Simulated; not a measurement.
**Gap bowing between SnO₂ and SiO₂**

Plane-wave DFT, r2SCAN, scalar-relativistic PAW potentials, cutoff 500 eV, no spin-orbit coupling; no spin polarisation. Si takes a share x of the Sn sites in ordered cells of 12 atoms, both ends in space group P4_2/mnm (not the usual structure of SiO₂); cell and atoms relaxed, the order of lowest energy found at each x, Kohn–Sham gaps over the whole zone.

```csv
x,space group,V (Å³/atom),gap (eV)
0.000,P4_2/mnm,12.085,1.769
0.250,Immm,?,?
0.500,I4_1md,9.947,3.301
0.750,Immm,8.855,4.563
1.000,P4_2/mnm,7.792,6.513
```

**Question.** Fit the bowing parameter and predict the missing row.

**Answer.** With E_g(x) = (1 − x)E_A + xE_B − b x(1 − x), the given alloys yield b = 3.36 eV at x = 0.500, 4.07 eV at x = 0.750; least squares gives b = 3.62 eV. At x = 0.250 the line stands at 2.955 eV and the fit at 2.276 eV; the run gave 2.293 eV. The miss is only 17 meV, but by chance: the same b misses the given alloys by up to 85 meV. Each small cell has its own order, and the band or valley that sets the gap can change along the series. Another order at x = 0.500 has a gap of 3.025 eV against 3.301 eV, so the order alone moves the gap by 0.28 eV. A linear mix of volumes gives 11.012 Å³/atom against 10.968 (-0.4 %). Mixing costs up to 0.42 eV per mixed site in these cells, above the k_BT ln 2 of random mixing (0.08 eV at 1300 K), so such alloys tend to separate in equilibrium.

Cost: about 13 core-minutes for the runs cited, on Intel Xeon Platinum 8488C (Sapphire Rapids) (shared hosts).